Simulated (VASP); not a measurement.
# SiRu (Pm-3m) in VASP: settings compared

Aim: see how the results for SiRu move with the level of theory and the settings. Levels: r2SCAN, r2SCAN+rVV10. Tasks: relaxation of cell and atoms.

All numbers are computed with VASP 6.6.1; they aren't measurements. Logs are shortened: lines on timing, memory, paths and dates and some standing lists are left out, and cuts for length are marked.

**1. The crystal as given**

It takes space group Pm-3m (No. 221, cubic). The conventional cell has a = 2.916 Å, b = 2.916 Å, c = 2.916 Å, α = 90.00°, β = 90.00°, γ = 90.00°. Si (site symmetry m-3m) is surrounded by 8 Ru at 2.53 Å. Ru (site symmetry m-3m) is surrounded by 8 Si at 2.53 Å.

The cell comes from a database or a generator and needn't be the stable form of this composition.

**2. Relaxation of cell and atoms, r2SCAN**

INCAR

```
  PREC = Accurate
  ENCUT = 600
  EDIFF = 1E-7
  ISMEAR = 0
  SIGMA = 0.1
  LREAL = False
  LASPH = True
  NELM = 100
  ALGO = Normal
  ISIF = 3
  LWAVE = False
  LCHARG = False
  METAGGA = R2SCAN
  LMIXTAU = True
  IBRION = 2
  NSW = 90
  EDIFFG = -0.005
```

KPOINTS

```
Automatic mesh
0
Gamma
  14 14 14
```

POSCAR

```
SiRu
1.0
    2.9161240700      0.0000000000      0.0000000000
    0.0000000000      2.9161240700      0.0000000000
    0.0000000000      0.0000000000      2.9161240700
Si Ru
1 1
Direct
    0.5000000000      0.5000000000      0.5000000000
    0.0000000000      0.0000000000      0.0000000000
```

Potentials or basis: VASP PAW PBE potentials, release 64 (Si, Ru_pv).

The run is started by

```
$ cat potpaw_PBE.64/Si/POTCAR potpaw_PBE.64/Ru_pv/POTCAR > POTCAR
$ mpirun -np 1 vasp_std > vasp.out
```

OUTCAR:

```text
PREC = Accurate
   ENCUT = 600
   EDIFF = 1E-7
   ISMEAR = 0
   LREAL = False
   LASPH = True
   NELM = 100
   ISIF = 3
   METAGGA = R2SCAN
   IBRION = 2
   NSW = 90
   EDIFFG = -0.005

 ion  position               nearest neighbor table
   1  0.500  0.500  0.500-   2 2.53   2 2.53   2 2.53   2 2.53   2 2.53   2 2.53   2 2.53   2 2.53

   2  0.000  0.000  0.000-   1 2.53   1 2.53   1 2.53   1 2.53   1 2.53   1 2.53   1 2.53   1 2.53

  LATTYP: Found a simple cubic cell.
 ALAT       =     2.9161240700

  Lattice vectors:

 A1 = (   2.9161240700,   0.0000000000,   0.0000000000)
 A2 = (   0.0000000000,   2.9161240700,   0.0000000000)
 A3 = (   0.0000000000,   0.0000000000,   2.9161240700)

Analysis of symmetry for initial positions (statically):
=====================================================================
 Subroutine PRICEL returns:
 Original cell was already a primitive cell.

 Routine SETGRP: Setting up the symmetry group for a
 simple cubic supercell.

 Subroutine GETGRP returns: Found 48 space group operations
 (whereof 48 operations were pure point group operations)
 out of a pool of 48 trial point group operations.

The static configuration has the point symmetry O_h .

Analysis of symmetry for dynamics (positions and initial velocities):
=====================================================================
 Subroutine PRICEL returns:
 Original cell was already a primitive cell.

 Routine SETGRP: Setting up the symmetry group for a
 simple cubic supercell.

 Subroutine GETGRP returns: Found 48 space group operations
 (whereof 48 operations were pure point group operations)
 out of a pool of 48 trial point group operations.

The dynamic configuration has the point symmetry O_h .

 Subroutine INISYM returns: Found 48 space group operations
 (whereof 48 operations are pure point group operations),
 and found     1 'primitive' translations

----------------------------------------------------------------------------------------

                                     Primitive cell

  volume of cell :      24.7981

  direct lattice vectors                    reciprocal lattice vectors
     2.916124070  0.000000000  0.000000000     0.342920938  0.000000000  0.000000000
     0.000000000  2.916124070  0.000000000     0.000000000  0.342920938  0.000000000
     0.000000000  0.000000000  2.916124070     0.000000000  0.000000000  0.342920938

  length of vectors
     2.916124070  2.916124070  2.916124070     0.342920938  0.342920938  0.342920938

  position of ions in fractional coordinates (direct lattice)
     0.500000000  0.500000000  0.500000000
     0.000000000  0.000000000  0.000000000

  ion indices of the primitive-cell ions
   primitive index   ion index
                 1           1
                 2           2

----------------------------------------------------------------------------------------

 KPOINTS: Automatic mesh

Automatic generation of k-mesh.
 Grid dimensions read from file:
 generate k-points for:   14   14   14

 Generating k-lattice:

  Cartesian coordinates                     Fractional coordinates (reciprocal lattice)
     0.024494353  0.000000000  0.000000000     0.071428571  0.000000000  0.000000000
     0.000000000  0.024494353  0.000000000     0.000000000  0.071428571  0.000000000
     0.000000000  0.000000000  0.024494353     0.000000000  0.000000000  0.071428571

  Length of vectors
     0.024494353  0.024494353  0.024494353

  Shift w.r.t. Gamma in fractional coordinates (k-lattice)
     0.000000000  0.000000000  0.000000000

 Subroutine IBZKPT returns following result:
 ===========================================

 Found    120 irreducible k-points:

 Following reciprocal coordinates:
            Coordinates               Weight
  0.000000  0.000000  0.000000      1.000000
  0.071429  0.000000  0.000000      6.000000
  0.142857  0.000000  0.000000      6.000000
  0.214286  0.000000  0.000000      6.000000
  0.285714  0.000000  0.000000      6.000000
  0.357143  0.000000  0.000000      6.000000
[... 16 lines left out ...]
  0.285714  0.214286  0.000000     24.000000
  0.357143  0.214286  0.000000     24.000000
 [... further k-points ...]
   k-points           NKPTS =    120   k-points in BZ     NKDIM =    120   number of bands    NBANDS=     13
   number of dos      NEDOS =    301   number of ions     NIONS =      2
   total plane-waves  NPLWV =  13824
   dimension x,y,z NGX =    24 NGY =   24 NGZ =   24
   dimension x,y,z NGXF=    48 NGYF=   48 NGZF=   48
   ions per type =               1   1
   NGX,Y,Z   is equivalent  to a cutoff of  13.68, 13.68, 13.68 a.u.
   NGXF,Y,Z  is equivalent  to a cutoff of  27.36, 27.36, 27.36 a.u.
 SYSTEM =  unknown system
   PREC   = accura    normal or accurate (medium, high low for compatibility)
   ISTART =      0    job   : 0-new  1-cont  2-samecut
   ICHARG =      2    charge: 1-file 2-atom 10-const
   ISPIN  =      1    spin polarized calculation?
   LNONCOLLINEAR =      F non collinear calculations
   LSORBIT =      F    spin-orbit coupling
   LASPH  =      T    aspherical Exc in radial PAW
   ENCUT  =  600.0 eV  44.10 Ry    6.64 a.u.   5.82  5.82  5.82*2*pi/ulx,y,z
   NELM   =    100;   NELMIN=  2; NELMDL= -5     # of ELM steps
   EDIFF  = 0.1E-06   stopping-criterion for ELM
   LREAL  =      F    real-space projection
   EDIFFG = -.5E-02   stopping-criterion for IOM
   NSW    =     90    number of steps for IOM
   IBRION =      2    ionic relax: 0-MD 1-quasi-New 2-CG
   NFREE  =      1    steps in history (QN), initial steepest desc. (CG)
   ISIF   =      3    stress and relaxation
   ISYM   =      2    0-nonsym 1-usesym 2-fastsym
   POTIM  = 0.5000    time-step for ionic-motion
   TEBEG  =    0.0;   TEEND  =   0.0 temperature during run
   PSTRESS=    0.0 pullay stress
   NELECT =      18.0000    total number of electrons
   NUPDOWN=      -1.0000    fix difference up-down
   EMIN   =  10.00;   EMAX   =-10.00  energy-range for DOS
   EFERMI =   0.00;   METHOD = LEGACY
   ISMEAR =     0;   SIGMA  =   0.10  broadening in eV -4-tet -1-fermi 0-gaus
   EFERMI_NEDOS =   21; number of points for ismear=-14 and -15
   IALGO  =     38    algorithm
   IMIX   =      4    mixing-type and parameters
     AMIX     =   0.40;   BMIX     =  1.00
     AMIX_MAG =   1.60;   BMIX_MAG =  1.00
  volume/ion in A,a.u.               =      12.40        83.67
  Fermi-wavevector in a.u.,A,eV,Ry     =   1.471272  2.780301 29.451737  2.164642
  Thomas-Fermi vector in A             =   2.586428
   LORBIT       =      0    0 simple, 1 ext, 2 COOP (PROOUT), +10 PAW based schemes
   METAGGA = R2SCAN    functional components
   LHFCALC =     F    Hartree Fock is set to
   AEXX    =    0.0000 exact exchange contribution
   IVDW    =     0    specifies the selected vdW correction
   LEPSILON=     F    determine dielectric tensor
   LRPA    =     F    only Hartree local field effects (RPA)
 conjugate gradient relaxation of ions
 non-spin polarized calculation
 Gauss-broadening in eV      SIGMA  =   0.10
  energy-cutoff  :      600.00
  volume of cell :       24.80
 maximum number of plane-waves:       852
 NGX is ok and might be reduce to    24
   NGX = 11   NGY = 11   NGZ = 11

--------------------------------------- Ionic step        1  -------------------------------------------

 number of electron      18.0000002 magnetization

 Free energy of the ion-electron system (eV)
  ---------------------------------------------------
  ext. energy  EPLUGINS =         0.00000000
  ---------------------------------------------------
  free energy    TOTEN  =       -35.48565556 eV

  energy without entropy =      -35.48437969  energy(sigma->0) =      -35.48501763

------------------------ aborting loop because EDIFF is reached ----------------------------------------

  FORCE on cell =-STRESS in cart. coord.  units (eV):
  Direction    XX          YY          ZZ          XY          YZ          ZX
  --------------------------------------------------------------------------------------
  -------------------------------------------------------------------------------------
  Total       -0.0112560     -0.0112560     -0.0112560      0.0000000      0.0000000     -0.0000000
  in kB       -0.7272357     -0.7272357     -0.7272357      0.0000000      0.0000000     -0.0000000
  external PRESSURE =      -0.7272357 kB  Pullay stress =       0.0000000 kB
[... 57 lines left out ...]
  energy  without entropy=      -35.4843799268  energy(sigma->0) =      -35.48501577

--------------------------------------- Ionic step        3  -------------------------------------------

 number of electron      18.0000002 magnetization

 Free energy of the ion-electron system (eV)
  ---------------------------------------------------
  ext. energy  EPLUGINS =         0.00000000
  ---------------------------------------------------
  free energy    TOTEN  =       -35.48565742 eV

  energy without entropy =      -35.48438318  energy(sigma->0) =      -35.48502030

 E-fermi :  13.5502     XC(G=0): -14.3757

 val. band max:       13.5176692930   @ k =   0.5000   0.4286   0.3571
 cond. band min:      13.6487278659   @ k =   0.5000   0.5000   0.4286
 fundamental gap:      0.1310585728
 Fermi energy:        13.5502494551

 k-point     1 :       0.0000    0.0000    0.0000
  band No.  band energies     occupation
      1     -30.8422      2.00000
      2     -30.8422      2.00000
      3     -30.8422      2.00000
      4      -0.5419      2.00000
      5       8.0573      2.00000
      6       8.0573      2.00000
      7      12.4122      2.00000
      8      12.4122      2.00000
      9      12.4122      2.00000
     10      16.2323      0.00000
     11      16.2323      0.00000
     12      16.2323      0.00000
     13      22.6214      0.00000
[... 353 lines left out ...]
 k-point    24 :       0.3571    0.2143    0.0000
  band No.  band energies     occupation
      1     -31.0788      2.00000
      2     -30.9360      2.00000
      3     -30.8085      2.00000
      4       2.4833      2.00000
      5       6.7080      2.00000
      6       8.8392      2.00000
      7       9.9451      2.00000
      8      10.4645      2.00000
      9      11.7438      2.00000
     10      14.4988      0.00000
     11      17.6648      0.00000
     12      20.8384      0.00000
     13      21.0640      0.00000

 [... further k-points ...]

------------------------ aborting loop because EDIFF is reached ----------------------------------------

  FORCE on cell =-STRESS in cart. coord.  units (eV):
  Direction    XX          YY          ZZ          XY          YZ          ZX
  --------------------------------------------------------------------------------------
  -------------------------------------------------------------------------------------
  Total        0.0020091      0.0020091      0.0020091      0.0000000      0.0000000      0.0000000
  in kB        0.1298472      0.1298472      0.1298472      0.0000000      0.0000000      0.0000000
  external PRESSURE =       0.1298472 kB  Pullay stress =       0.0000000 kB
[... 17 lines left out ...]
  FREE ENERGIE OF THE ION-ELECTRON SYSTEM (eV)
  ---------------------------------------------------
  free  energy   TOTEN  =       -35.4856574174 eV

  energy  without entropy=      -35.4843831778  energy(sigma->0) =      -35.48502030

 reached required accuracy - stopping structural energy minimisation
```

It took 87 s on 1 thread of Intel Xeon 6975P-C (Granite Rapids), shared host; peak memory 0.18 GiB.

What came out:

| Item | Value |
| --- | --- |
| Free energy | -35.4857 eV |
| Relaxed volume | 12.40 Å³/atom |
| Relaxed cell | a = 2.916 Å, b = 2.916 Å, c = 2.916 Å, α = 90.00°, β = 90.00°, γ = 90.00° |
| Space group after relaxing (to 0.05 Å) | Pm-3m (No. 221) |
| Energy gained by relaxing | 0.0 meV/atom |
| Ionic steps | 3 |
| Pressure after relaxing | 0.0 GPa |
| Band gap on the k mesh | none (metal or under the smearing width) |

Final structure:
```
CELL_PARAMETERS angstrom
2.91582 0.00000 0.00000
0.00000 2.91582 0.00000
0.00000 0.00000 2.91582
ATOMIC_POSITIONS crystal
Si 0.50000 0.50000 0.50000
Ru 0.00000 0.00000 0.00000
```

Levels at points of the mesh, in eV from the Fermi level:
```tsv
k point	band 5	band 6	band 7	band 8	band 9	band 10	band 11	band 12	band 13
(0.00, 0.00, 0.00)	-5.49	-5.49	-1.14	-1.14	-1.14	2.68	2.68	2.68	9.07
(0.50, 0.00, 0.00)	-8.97	-4.41	-3.69	-3.69	-0.79	1.18	5.45	9.07	9.34
(0.50, 0.50, 0.00)	-4.86	-4.72	-4.72	-2.81	-2.81	0.66	3.48	4.60	6.28
(0.50, 0.50, 0.50)	-7.73	-7.73	-3.23	0.78	0.78	2.76	2.76	2.76	6.59
```

Caveat: the PAW data sets were made with another functional, which shifts forces and pressure a little.

**3. Relaxation of cell and atoms, r2SCAN+rVV10**

INCAR: that of step 2 with these lines changed.

```diff
@@ -14,2 +14,6 @@
   LMIXTAU = True
+  LUSE_VDW = True
+  IVDW_NL = 2
+  BPARAM = 11.95
+  CPARAM = 0.0093
   IBRION = 2
```

KPOINTS is that of step 2.

POSCAR is that of step 2.

Potentials or basis: VASP PAW PBE potentials, release 64 (Si, Ru_pv).

The run is started by

```
$ cat potpaw_PBE.64/Si/POTCAR potpaw_PBE.64/Ru_pv/POTCAR > POTCAR
$ mpirun -np 1 vasp_std > vasp.out
```

OUTCAR:

```text
PREC = Accurate
   ENCUT = 600
   EDIFF = 1E-7
   ISMEAR = 0
   LREAL = False
   LASPH = True
   NELM = 100
   ISIF = 3
   METAGGA = R2SCAN
   IVDW_NL = 2
   BPARAM = 11.95
   IBRION = 2
   NSW = 90
   EDIFFG = -0.005

 ion  position               nearest neighbor table
   1  0.500  0.500  0.500-   2 2.53   2 2.53   2 2.53   2 2.53   2 2.53   2 2.53   2 2.53   2 2.53

   2  0.000  0.000  0.000-   1 2.53   1 2.53   1 2.53   1 2.53   1 2.53   1 2.53   1 2.53   1 2.53

  LATTYP: Found a simple cubic cell.
 ALAT       =     2.9161240700

  Lattice vectors:

 A1 = (   2.9161240700,   0.0000000000,   0.0000000000)
 A2 = (   0.0000000000,   2.9161240700,   0.0000000000)
 A3 = (   0.0000000000,   0.0000000000,   2.9161240700)

Analysis of symmetry for initial positions (statically):
[... 274 lines left out ...]
      5       8.0855      2.00000
      6       8.0855      2.00000
      7      12.4786      2.00000
      8      12.4786      2.00000
      9      12.4786      2.00000
     10      16.3065      0.00000
     11      16.3065      0.00000
     12      16.3065      0.00000
     13      22.6788      0.00000
[... 354 lines left out ...]
  band No.  band energies     occupation
      1     -31.0164      2.00000
      2     -30.8711      2.00000
      3     -30.7414      2.00000
      4       2.5185      2.00000
      5       6.7411      2.00000
      6       8.8781      2.00000
      7       9.9902      2.00000
      8      10.5165      2.00000
      9      11.8039      2.00000
     10      14.5756      0.00000
     11      17.7573      0.00000
     12      20.9038      0.00000
     13      21.1665      0.00000

 [... further k-points ...]

------------------------ aborting loop because EDIFF is reached ----------------------------------------

  FORCE on cell =-STRESS in cart. coord.  units (eV):
  Direction    XX          YY          ZZ          XY          YZ          ZX
  --------------------------------------------------------------------------------------
  -------------------------------------------------------------------------------------
  Total        0.0000678      0.0000678      0.0000678     -0.0000000      0.0000000      0.0000000
  in kB        0.0044031      0.0044031      0.0044031     -0.0000000      0.0000000      0.0000000
  external PRESSURE =       0.0044031 kB  Pullay stress =       0.0000000 kB
[... 17 lines left out ...]
  FREE ENERGIE OF THE ION-ELECTRON SYSTEM (eV)
  ---------------------------------------------------
  free  energy   TOTEN  =       -35.2101664064 eV

  energy  without entropy=      -35.2089167891  energy(sigma->0) =      -35.20954160

 reached required accuracy - stopping structural energy minimisation
```

OSZICAR:

```text
N       E                     dE             d eps       ncg     rms          rms(c)
DAV:   1     0.119335757696E+03    0.11934E+03   -0.11460E+04  3120   0.158E+03
DAV:   2    -0.371448998575E+02   -0.15648E+03   -0.15190E+03  3325   0.391E+02
DAV:   3    -0.407344641406E+02   -0.35896E+01   -0.35266E+01  4046   0.570E+01
[... 33 lines left out ...]
DAV:   7    -0.352101637180E+02   -0.18243E-03   -0.97025E-05  3200   0.122E-01    0.899E-03
DAV:   8    -0.352101653790E+02   -0.16610E-05   -0.38970E-06  4035   0.228E-02    0.309E-03
DAV:   9    -0.352101658446E+02   -0.46563E-06   -0.10832E-07  2585   0.384E-03    0.231E-03
DAV:  10    -0.352101662605E+02   -0.41592E-06   -0.45346E-07  3345   0.735E-03    0.144E-03
DAV:  11    -0.352101664180E+02   -0.15751E-06   -0.11142E-07  1833   0.364E-03    0.399E-04
DAV:  12    -0.352101664064E+02    0.11675E-07   -0.10510E-08  1735   0.125E-03
   3 F= -.35210166E+02 E0= -.35209542E+02  d E =-.486599E-03
```

CONTCAR:

```text
SiRu
   1.00000000000000
     2.9115824738258160   -0.0000000000000000    0.0000000000000000
    -0.0000000000000000    2.9115824738258160    0.0000000000000000
    -0.0000000000000000   -0.0000000000000000    2.9115824738258160
  Si              Ru
     1     1
Direct
     0.5000000000000000    0.5000000000000000    0.5000000000000000
     0.0000000000000000    0.0000000000000000    0.0000000000000000

  0.00000000E+00  0.00000000E+00  0.00000000E+00
  0.00000000E+00  0.00000000E+00  0.00000000E+00
```

Run time: 2.1 min. Hardware: 1 thread of Intel Xeon 6975P-C (Granite Rapids), shared host; peak memory 0.25 GiB.

Results:

```yaml
Free_energy: -35.2102 eV
Relaxed_volume: 12.34 Å³/atom
Relaxed_cell: a = 2.912 Å, b = 2.912 Å, c = 2.912 Å, α = 90.00°, β = 90.00°, γ = 90.00°
Space_group_after_relaxing_to_0.05_Å: Pm-3m (No. 221)
Energy_gained_by_relaxing: 0.2 meV/atom
Ionic_steps: 3
Pressure_after_relaxing: 0.0 GPa
Band_gap_on_the_k_mesh: none (metal or under the smearing width)
```

Step by step:
```tsv
step	energy change (eV)	largest force (eV/Å)	pressure (GPa)	volume (Å³)
1	0.0000	0.0000	-1.32	24.80
2	0.0018	0.0000	2.96	24.43
3	-0.0005	0.0000	0.00	24.68
```

Final structure:
```
CELL_PARAMETERS angstrom
2.91158 0.00000 0.00000
0.00000 2.91158 0.00000
0.00000 0.00000 2.91158
ATOMIC_POSITIONS crystal
Si 0.50000 0.50000 0.50000
Ru 0.00000 0.00000 0.00000
```

Caveat: the PAW data sets were made with another functional, which shifts forces and pressure a little; pairwise dispersion overbinds metals, which lowers pressure and volume.
